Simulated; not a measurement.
# Polymorphs of SnTe

Computed with DFT PBE, scalar-relativistic, plane waves, PAW. Settings: cutoff 420 eV, Γ-centred meshes no coarser than 0.19 Å⁻¹ for metals and 0.3 Å⁻¹ for insulators (2π included), Gaussian smearing.

These are static lattice energies at zero pressure. The comparison covers the computed candidates alone. For metals, differences of a few meV/atom aren't resolved. Weakly bound directions are ill-defined at this level, which has no dispersion term (SnTe R-3m). Spin–orbit coupling is left out. No run is spin-polarised.

```
#                   started from         space group  atoms  V (Å³/atom)  ΔE (meV/atom)  gap on mesh (eV)
1                  database cell     Fm-3m (No. 225)      2         32.9              0              0.05
2  sites of a reported ZrBr cell      R-3m (No. 166)      4         37.7             41              0.25
3                  database cell     Pm-3m (No. 221)      2         29.4            241              0.00
4                  database cell     F-43m (No. 216)      2         47.1            250              0.09
5                  a random cell  P4_2/mmc (No. 131)      4         43.4            262              0.00
6                NaTl (B32) type     Fd-3m (No. 227)      4         28.7            429              0.00
```

The lowest structure: Space group Fm-3m (No. 225), cubic, a = 6.410 Å. Sn has 6 Te at 3.20 Å; Te is coordinated by 6 Sn at 3.20 Å. Its energy against the elements is -0.288 eV/atom. Formation energies are uncorrected and refer to the lowest elemental structures computed at the same level.

```
Sn Te
1.0
     0.00000    3.20490    3.20490
     3.20490    0.00000    3.20490
     3.20490    3.20490    0.00000
Sn Te
1 1
Direct
  0.00000 0.00000 0.00000
  0.50000 0.50000 0.50000
```

The second: Space group R-3m (No. 166), trigonal, a = 4.338 Å, c = 27.793 Å. Sn is coordinated by 3 Te at 2.96 Å and 3 Sn at 3.37 Å; around Te lie 3 Sn at 2.96 Å.

Task: Which structure would take over first under pressure, if all were incompressible?

Result: Number 3, Pm-3m (No. 221), has the least ΔE/ΔV: 241 meV/atom over 32.92 − 29.37 Å³/atom, about 11 GPa. This crude estimate ignores compression.

Cost: 14 of the runs behind this (inputs of 2 to 8 atoms) took 6.6 s to 9.7 min of wall time each (median 34 s), on 1 to 4 threads of Arm Neoverse V1 or Arm Neoverse V2 (where recorded). Launch command of the longest: `dft run input.yaml --threads 1 --pin off --max-ram 2560MiB --backend cpu --events-out ev --progress --plain --runs-dir out`. Some hosts were shared with other jobs. The program was a development build.
